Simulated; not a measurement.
A run of the program:

File input.yaml:

```yaml
crystal:
  lattice:
    - [-2.007776695, 2.007776695, 4.8337190747]
    - [2.007776695, -2.007776695, 4.8337190747]
    - [2.007776695, 2.007776695, -4.8337190747]
  atoms:
    - { symbol: Rh, position: [0.25, 0.75, 0.5] }
    - { symbol: Rh, position: [0.75, 0.25, 0.5] }
    - { symbol: Ca, position: [0.0, 0.0, 0.0] }
    - { symbol: P, position: [0.38446554, 0.38446554, 0.0] }
    - { symbol: P, position: [0.61553446, 0.61553446, 0.0] }
hamiltonian:
  xc: pbesol
  pseudopotentials: { kind: paw }
  hubbard: { sites: [{ species: Rh, l: d, u_eff: 5.0 }] }
kpoints:
  mp_grid: { grid: [7, 7, 7] }
scf:
  occupations: { method: fermi_dirac, width: 0.05 }
  n_extra_bands: 12
output:
  forces: true
  stress: true
  eigenvalues: true
  dos: { projected: false, de: 0.05, nscf_kmesh: { grid: [11, 11, 11] } }
```

Potentials or basis: built-in PAW.

Launch:

```sh
$ dft run input.yaml --threads 2 --pin off --max-ram 5632MiB --backend cpu --events-out ev --progress --plain --runs-dir out
```

Hardware: 2 threads of Arm Neoverse V2 (shared host).

Estimate the wall time of this run.

Run time: 10 s on 2 threads of Arm Neoverse V2, on a shared host, peak memory 0.57 GiB. Counts: scf iterations 9, plane waves 1509, k points 40, bands 39.
